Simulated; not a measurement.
# EuGe3Pt (I4mm): further runs, part 2 of 2

## 3. Single point, PBEsol, collinear spin, ferromagnetic start

input.yaml reads:

```yaml
crystal:
  lattice:
    - [-2.23165, 2.23165, 5.03125]
    - [2.23165, -2.23165, 5.03125]
    - [2.23165, 2.23165, -5.03125]
  atoms:
    - { symbol: Pt, position: [0.64751, 0.64751, 0.0] }
    - { symbol: Eu, position: [0.0, 0.0, 0.0], spin: 7.0 }
    - { symbol: Ge, position: [0.25688, 0.75688, 0.5] }
    - { symbol: Ge, position: [0.75688, 0.25688, 0.5] }
    - { symbol: Ge, position: [0.4045, 0.4045, 0.0] }
hamiltonian:
  xc: pbesol
  pseudopotentials: { kind: paw }
magnetization:
  spin_polarized: true
kpoints:
  mp_grid: { grid: [8, 8, 8] }
scf:
  occupations: { method: fermi_dirac, width: 0.05 }
output:
  forces: true
  stress: true
  eigenvalues: true
```

Potentials or basis: built-in PAW.

Run with:

```bash
$ dft run input.yaml --threads 2 --pin off --max-ram 5632MiB --backend cpu --events-out ev --progress --plain --runs-dir out
```

Wall time 49 s (2 threads of Arm Neoverse V2, shared host); peak memory 0.7 GiB.

Results (log left out):

| Property | Result |
| --- | --- |
| Free energy | -33812.3389 eV |
| Pressure | -1.9 GPa |
| Largest force | 0.154 eV/Å |
| Band gap on the k mesh | none (metal or under the smearing width) |
| Net moment | 6.77 μB per cell |
| Absolute moment | 6.96 μB per cell |
| Site moments | Pt -0.02; Eu +6.73; Ge -0.01 μB |

Forces in eV/Å, atoms in the order of the input:
```
Pt   0.000  0.000 -0.048
Eu   0.000  0.000 -0.154
Ge   0.000  0.000  0.086
Ge   0.000  0.000  0.086
Ge   0.000  0.000  0.031
```

Stress tensor (GPa, compression positive):
```
-1.63  0.00  0.00
 0.00 -1.63  0.00
 0.00  0.00 -2.50
```

Levels at points of the mesh, in eV from the Fermi level:
Spin up:
```tsv
k point	band 38	band 39	band 40	band 41	band 42	band 43	band 44	band 45	band 46	band 47
(0.00, 0.00, 0.00)	-0.37	-0.35	-0.31	-0.31	0.53	0.53	0.68	0.81	3.10	3.92
(0.00, 0.00, -0.50)	-0.37	-0.36	-0.35	-0.35	-0.32	2.02	3.03	3.45	3.56	3.72
(0.00, -0.50, 0.00)	-0.37	-0.35	-0.32	-0.30	0.11	0.29	1.16	1.63	1.90	3.11
(-0.50, -0.50, -0.50)	-0.35	-0.34	-0.27	-0.27	1.23	1.23	1.45	1.61	2.35	2.89
```
Spin down:
```tsv
k point	band 31	band 32	band 33	band 34	band 35	band 36	band 37	band 38	band 39	band 40
(0.00, 0.00, 0.00)	-3.37	-3.27	-2.03	-2.03	0.20	0.20	0.90	1.06	3.72	3.74
(0.00, 0.00, -0.50)	-3.79	-3.49	-2.56	-2.45	-2.31	2.11	3.00	3.62	3.78	4.08
(0.00, -0.50, 0.00)	-3.76	-3.34	-2.15	-1.32	-0.42	-0.01	1.27	1.80	2.31	3.54
(-0.50, -0.50, -0.50)	-2.94	-2.94	-2.66	-0.69	1.60	1.60	1.86	1.89	2.38	2.86
```

Caveat: without U or exact exchange the f levels are misplaced, which can close gaps and shift moments and volumes; the PAW data sets come from PBE, with cores solved anew for the run's functional, which leaves a small shift of forces and pressure. Spin-orbit coupling is left out, which matters for the levels of Eu, Pt.

## 4. Single point, PBEsol, collinear spin, random start

Edit input.yaml of step 3 so:

```diff
@@ -7,3 +7,3 @@
     - { symbol: Pt, position: [0.64751, 0.64751, 0.0] }
-    - { symbol: Eu, position: [0.0, 0.0, 0.0], spin: 7.0 }
+    - { symbol: Eu, position: [0.0, 0.0, 0.0], spin: 4.29 }
     - { symbol: Ge, position: [0.25688, 0.75688, 0.5] }
```

Potentials or basis: built-in PAW.

Run with:

```bash
$ dft run input.yaml --threads 2 --pin off --max-ram 5632MiB --backend cpu --events-out ev --progress --plain --runs-dir out
```

Standard output:

```text
Warning: where an SCF of this run starts from atoms to list the orders of its open shells, Eu (site 1, from 0) starts with 6.32 μB on its 4f shell, in the place of the 4.29 μB that the deck gives it: an open f shell starts with all that it can hold by Hund's first rule. To start from spheres of the given moment, type scf.initial_density.shell_occupations: []
Warning: RAYON_NUM_THREADS=2 ignored (pool sized by the plan → 2); use --threads N
Engine: dft, aarch64-unknown-linux-gnu
[... 87 lines left out ...]
  k-point 1 ↑: bands = ["-85.3456", "-39.5471", "-39.5471", "-39.5391", "-27.6077", "-11.0255", "-11.0163", "-10.9947", "-10.9890", "-10.9849", "-10.9291", "-10.9216", "-10.9138", "-10.9093", "-10.8958", "-10.8227", "-10.8057", "-10.7964", "-10.7760", "-10.7759", "-6.4096", "-6.3402", "-6.3367", "1.6265", "5.7775", "6.2379", "8.1265", "8.4620", "9.7099", "9.8163", "10.1661", "10.6064", "11.8515", "12.0675", "12.4750", "12.8355", "13.3359", "13.3396", "13.3718", "13.3914", "13.4138", "13.5194", "13.5536", "14.9182", "15.7255", "16.3371", "17.0856", "17.5738", "17.9912"]
  k-point 2 ↑: bands = ["-85.3456", "-39.5473", "-39.5473", "-39.5389", "-27.6064", "-11.0243", "-11.0042", "-10.9984", "-10.9913", "-10.9800", "-10.9480", "-10.9249", "-10.9118", "-10.9089", "-10.8936", "-10.8224", "-10.8004", "-10.8001", "-10.7765", "-10.7746", "-6.4035", "-6.3688", "-6.3614", "2.3027", "5.1575", "6.0433", "7.8966", "8.7311", "9.2974", "9.7588", "10.0277", "10.7472", "11.4744", "11.7493", "12.0532", "13.2486", "13.3240", "13.3314", "13.3583", "13.3718", "13.3978", "13.4004", "14.1609", "15.1983", "15.8343", "17.0208", "17.2123", "17.5164", "17.8984"]
  k-point 58 ↓: bands = ["-85.3544", "-39.5558", "-39.5558", "-39.5530", "-24.5937", "-11.0300", "-11.0276", "-10.9943", "-10.9923", "-10.9923", "-10.9263", "-10.9253", "-10.9126", "-10.9126", "-10.9028", "-10.8256", "-10.8098", "-10.7973", "-10.7799", "-10.7799", "-4.2644", "-4.0934", "-4.0934", "2.0872", "4.8999", "5.9556", "8.7229", "8.7439", "8.7439", "9.9842", "10.7719", "10.7719", "11.0538", "13.0219", "15.3117", "15.3117", "15.5666", "15.6021", "16.0937", "16.5754", "16.6212", "16.6212", "17.2910", "17.6526", "17.6692", "17.6692", "18.0389", "18.1079", "18.1079"]
```

Wall time 46 s (2 threads of Arm Neoverse V2, shared host); peak memory 0.66 GiB.

What came out:

```
Free energy            : -33812.3389 eV
Pressure               : -1.9 GPa
Largest force          : 0.154 eV/Å
Band gap on the k mesh : none (metal or under the smearing width)
Net moment             : 6.77 μB per cell
Absolute moment        : 6.96 μB per cell
Site moments           : Pt -0.02; Eu +6.73; Ge -0.01 μB
```

Forces in eV/Å, atoms in the order of the input:
```
Pt   0.000  0.000 -0.048
Eu   0.000  0.000 -0.154
Ge   0.000  0.000  0.086
Ge   0.000  0.000  0.086
Ge   0.000  0.000  0.031
```

Levels at points of the mesh, in eV from the Fermi level:
Spin up:
```
              k point  band 39  band 40  band 41  band 42  band 43  band 44  band 45  band 46
   (0.00, 0.00, 0.00)    -0.35    -0.31    -0.31     0.53     0.53     0.68     0.81     3.10
  (0.00, 0.00, -0.50)    -0.36    -0.35    -0.35    -0.32     2.02     3.03     3.45     3.56
  (0.00, -0.50, 0.00)    -0.35    -0.32    -0.30     0.11     0.29     1.16     1.63     1.90
(-0.50, -0.50, -0.50)    -0.34    -0.27    -0.27     1.23     1.23     1.45     1.61     2.35
```
Spin down:
```tsv
k point	band 33	band 34	band 35	band 36	band 37	band 38
(0.00, 0.00, 0.00)	-2.03	-2.03	0.20	0.20	0.90	1.06
(0.00, 0.00, -0.50)	-2.56	-2.45	-2.31	2.11	3.00	3.62
(0.00, -0.50, 0.00)	-2.15	-1.32	-0.42	-0.01	1.27	1.80
(-0.50, -0.50, -0.50)	-2.66	-0.69	1.60	1.60	1.86	1.89
```

Caveat: without U or exact exchange the f levels are misplaced, which can close gaps and shift moments and volumes; the PAW data sets come from PBE, with cores solved anew for the run's functional, which leaves a small shift of forces and pressure. Spin-orbit coupling is left out, which matters for the levels of Eu, Pt.

## 5. Single point, PBEsol, collinear spin, ferromagnetic start

Edit input.yaml of step 4 so:

```diff
@@ -7,3 +7,3 @@
     - { symbol: Pt, position: [0.64751, 0.64751, 0.0] }
-    - { symbol: Eu, position: [0.0, 0.0, 0.0], spin: 4.29 }
+    - { symbol: Eu, position: [0.0, 0.0, 0.0], spin: 8.5 }
     - { symbol: Ge, position: [0.25688, 0.75688, 0.5] }
@@ -24 +24,5 @@
   eigenvalues: true
+  write_density: true
+  write_potential: true
+  elf: true
+  volumetric_format: npy
```

Run with:

```bash
$ dft run input.yaml --threads 2 --pin off --max-ram 5632MiB --backend cpu --events-out ev --progress --plain --runs-dir out
```

Run time: 66 s. Hardware: 2 threads of Arm Neoverse V2, shared host; peak memory 0.7 GiB.

The run converged. Its results:

| Quantity | Value |
| --- | --- |
| Free energy | -33812.3389 eV |
| Pressure | -1.9 GPa |
| Largest force | 0.154 eV/Å |
| Band gap on the k mesh | none (metal or under the smearing width) |
| Net moment | 6.77 μB per cell |
| Absolute moment | 6.96 μB per cell |
| Site moments | Pt -0.02; Eu +6.73; Ge -0.01 μB |

Forces in eV/Å, atoms in the order of the input:
```
Pt   0.000  0.000 -0.048
Eu   0.000  0.000 -0.154
Ge   0.000  0.000  0.086
Ge   0.000  0.000  0.086
Ge   0.000  0.000  0.031
```

Stress tensor (GPa, compression positive):
```
-1.63  0.00  0.00
 0.00 -1.63  0.00
 0.00  0.00 -2.50
```

Levels at points of the mesh, in eV from the Fermi level:
Spin up:
| k point | band 39 | band 40 | band 41 | band 42 | band 43 | band 44 | band 45 | band 46 |
| --- | --- | --- | --- | --- | --- | --- | --- | --- |
| (0.00, 0.00, 0.00) | -0.35 | -0.31 | -0.31 | 0.53 | 0.53 | 0.68 | 0.81 | 3.10 |
| (0.00, 0.00, -0.50) | -0.36 | -0.35 | -0.35 | -0.32 | 2.02 | 3.03 | 3.45 | 3.56 |
| (0.00, -0.50, 0.00) | -0.35 | -0.32 | -0.30 | 0.11 | 0.29 | 1.16 | 1.63 | 1.90 |
| (-0.50, -0.50, -0.50) | -0.34 | -0.27 | -0.27 | 1.23 | 1.23 | 1.45 | 1.61 | 2.35 |
Spin down:
```csv
k point,band 32,band 33,band 34,band 35,band 36,band 37,band 38,band 39
"(0.00, 0.00, 0.00)",-3.27,-2.03,-2.03,0.20,0.20,0.90,1.06,3.72
"(0.00, 0.00, -0.50)",-3.49,-2.56,-2.45,-2.31,2.11,3.00,3.62,3.78
"(0.00, -0.50, 0.00)",-3.34,-2.15,-1.32,-0.42,-0.01,1.27,1.80,2.31
"(-0.50, -0.50, -0.50)",-2.94,-2.66,-0.69,1.60,1.60,1.86,1.89,2.38
```

Caveat: without U or exact exchange the f levels are misplaced, which can close gaps and shift moments and volumes; the PAW data sets come from PBE, with cores solved anew for the run's functional, which leaves a small shift of forces and pressure.

## 6. The runs side by side

| spin | gap on the mesh (eV) | pressure (GPa) | moment (μB) | largest force (eV/Å) |
| --- | --- | --- | --- | --- |
| off | none | -4.2 | - | 0.32 |
| collinear, ferromagnetic start | none | -1.9 | 6.77 | 0.15 |
| collinear, random start | none | -1.9 | 6.77 | 0.15 |

Alike in all rows: task single point; level PBEsol; potentials or basis built-in PAW; cell as given; k mesh 8 × 8 × 8; cutoff (eV) 420; smearing fermi-dirac 0.05 eV.

Every run on the cell as given and a fine mesh finds a metal.

Caveats: without U or exact exchange the f levels are misplaced, which can close gaps and shift moments and volumes; the PAW data sets come from PBE, with cores solved anew for the run's functional, which leaves a small shift of forces and pressure.

Total energies depend on the potentials used, so only differences within one code and one set of settings carry meaning.
